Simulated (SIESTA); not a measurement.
**MnAu under changes of volume**

One of the cells (17.164 Å³/atom); the others are scaled copies at fixed shape and fractional positions:

```
CELL_PARAMETERS angstrom
3.20984 0.00000 0.00000
0.00000 3.20984 0.00000
0.00000 0.00000 3.33178
ATOMIC_POSITIONS crystal
Au 0.00000 0.00000 0.00000
Mn 0.50000 0.50000 0.50000
```

The cell comes from a database or a generator and needn't be the stable form of this composition.

- Program: SIESTA 5.4.2
- Functional: PBEsol
- Potentials or basis: PseudoDojo 0.4 standard (PBEsol files)
- Basis: DZP (energy shift 0.003 Ry; two zetas on semicore shells)
- Grid cutoff: 800 Ry
- Energy shift: 0.003 Ry
- k mesh: 8 × 8 × 8
- Occupations: fermi-dirac, width 0.05 eV
- Spin: collinear spin, ferromagnetic start
- Starting moments: [0.0, 4.0] μB

```tsv
volume (Å³/atom)	energy over the lowest point (meV/atom)	pressure (GPa)	moment (μB per cell)
15.818	0.00	0.1	4.00
16.154	2.55	-2.4	4.06
16.491	10.13	-4.8	4.11
17.164	38.98	-8.8	4.18
17.500	59.39	-10.6	4.21
17.837	?	?	?
```

What does the run at 17.837 Å³/atom give?

Energy over the lowest point 83.40 meV/atom; pressure -12.2 GPa; moment 4.23 μB per cell.

Worked out: A Birch-Murnaghan fit of order 3 (a polynomial in V^(-2/3)) to the other rows has its minimum at 15.83 Å³/atom with B0 = V·E''(V) = 124 GPa and B' = 3.1 at fixed shape and positions, which overstates the stiffness. It gives 83.48 meV/atom at 17.837 Å³/atom, against the run's 83.40, and -dE/dV = -12.3 GPa, against -12.2. A parabola through the other rows of the moment, of slope 0.0377 μB per Å³/atom there, extrapolates to 4.23 μB, against the run's 4.23.

Energies are extrapolated to zero smearing.

Caveats: short orbitals over semicore shells can move pressures by several GPa; the basis of atomic orbitals isn't converged, which shifts pressures, moduli and gaps.

Cost: 6 timed runs behind this (PBEsol single point; inputs of 2 atoms) took 68 to 75 s of wall time each (median 71 s), on one thread of Arm Neoverse V2. Launch command of the longest: `siesta < MnAu.fdf > MnAu.out 2>&1`. The hosts were shared, so the times are rough.
